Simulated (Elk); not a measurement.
## Density of states of BaSi2

```xyz
3
Lattice="4.0620 0.0000 0.0000 -2.0310 3.5178 0.0000 0.0000 0.0000 5.4091" Properties=species:S:1:pos:R:3 pbc="T T T"
Ba    0.0000    0.0000    0.0000
Si    2.0310    1.1726    3.0520
Si    0.0000    2.3452    2.3571
```

Conventional cell: a = 4.062 Å, b = 4.062 Å, c = 5.409 Å, α = 90.00°, β = 90.00°, γ = 120.00°. Around Ba (atom 1) lie 6 Si at 3.33 Å. Around Si (atom 2) lie 3 Si at 2.45 Å.

Structure from Materials Project entry mp-7655 (possibly hypothetical), not relaxed further.

No spin–orbit coupling, which matters for the heavy atoms here.

Theory: DFT, PBE, all-electron APW+lo, Dirac cores, scalar-relativistic bands (Elk 11.2.3 with local patches).

The runs use a Γ-centred 9×9×6 k mesh, Fermi–Dirac smearing of 0.0544 eV, R·Kmax = 8 on the mean sphere radius, lmax = 10, no spin polarisation; Elk's stock basis has no local orbital for empty d or f shells, so empty levels can lie too high; no run of a second program bears this one out, and levels, gaps and moments can depend on Elk's basis and start.

States per eV and cell, averaged over 0.4 eV, from -5.9 to 3.9 eV, with energies (bin centres) from the Fermi level; empty bins are left out. The partial columns, the largest 5 alone, are parts inside the muffin-tin spheres by angular momentum, or the part between the spheres (interstitial), summed over atoms of an element.

```csv
E (eV),total,interstitial,Si p,Ba d,Si s,Si d
-5.8,0.43,0.20,0.06,0.00,0.16,0.01
-5.4,0.38,0.17,0.06,0.00,0.13,0.01
-5.0,0.34,0.16,0.05,0.00,0.12,0.00
-4.7,0.50,0.26,0.09,0.00,0.13,0.01
-4.3,0.73,0.41,0.19,0.01,0.09,0.01
-3.9,0.93,0.53,0.30,0.01,0.05,0.01
-3.5,1.57,0.92,0.51,0.03,0.05,0.01
-3.1,1.95,1.15,0.62,0.05,0.04,0.02
-2.7,2.62,1.53,0.85,0.08,0.05,0.03
-2.3,2.06,1.19,0.67,0.06,0.04,0.03
-2.0,0.91,0.51,0.30,0.03,0.01,0.02
-1.6,0.92,0.56,0.23,0.06,0.02,0.01
-1.2,1.30,0.81,0.28,0.11,0.03,0.02
-0.8,1.37,0.87,0.27,0.13,0.03,0.02
-0.4,1.17,0.75,0.21,0.12,0.03,0.03
0.0,0.78,0.49,0.13,0.08,0.04,0.02
0.4,0.81,0.51,0.11,0.08,0.06,0.04
0.7,1.37,0.84,0.18,0.13,0.12,0.07
1.1,1.76,1.07,0.23,0.20,0.15,0.08
1.5,2.11,1.29,0.23,0.30,0.14,0.08
1.9,2.60,1.57,0.29,0.42,0.13,0.10
2.3,3.38,1.99,0.35,0.70,0.11,0.13
2.7,3.85,2.23,0.34,0.86,0.14,0.15
3.1,3.00,1.72,0.35,0.61,0.10,0.13
3.4,2.84,1.61,0.37,0.52,0.10,0.13
3.8,2.03,1.12,0.27,0.40,0.08,0.10
```

Task: Which of the resolved shells contributes most within 0.3 eV of the Fermi level?

Result: Si p, with 16 % of all states there; Ba d follows with 10 %.

Cost: the Elk run behind this (3 atoms in its input) needed 2.2 min of wall time on one thread (processor not recorded).
